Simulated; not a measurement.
# What moves the gap on the k mesh of RbCl?

```yaml
crystal:
  lattice:
    - [3.93597, 0.00000, 0.00000]
    - [0.00000, 3.93597, 0.00000]
    - [0.00000, 0.00000, 3.93597]
  atoms:
    - { symbol: Rb, position: [0.00000, 0.00000, 0.00000] }
    - { symbol: Cl, position: [0.50000, 0.50000, 0.50000] }
```

Atom numbers follow the list: Rb1, Cl2.

Structure from Materials Project entry mp-23299 (possibly hypothetical), not relaxed further.

Computed with DFT, r2SCAN, all-electron LAPW, scalar-relativistic.

Numerical set-up: a Γ-centred 6×6×6 k mesh, Fermi–Dirac smearing of 0.03 eV, basis error target 1 meV/atom, no spin polarisation.

Semilocal functionals give too small gaps.

In this reference run the gap on the k mesh is 5.75 eV. Each change below is made alone, on the same k mesh, with fractional coordinates held unless an atom is moved; x, y and z are the Cartesian axes.

Order the changes by the shift of the gap on the k mesh, most negative first.
A. volume scaled by 1.03
B. volume scaled by 0.97
C. no relativity
D. volume scaled by 0.9405
E. functional lda
F. functional pbesol

E (-1.22 eV), F (-0.97 eV), A (-0.14 eV), B (+0.15 eV), C (+0.24 eV), D (+0.32 eV).

Run times: 7 timed runs behind this (inputs of 2 atoms) took 5 to 12 s of wall time each (median 5.1 s), on one thread of Arm Neoverse V2 (where recorded). Launch command: `dft run input.yaml --threads 1 --pin off --max-ram 2048MiB --backend cpu --events-out ev --progress --plain --runs-dir out`. Some hosts were shared, and the program was a development build.
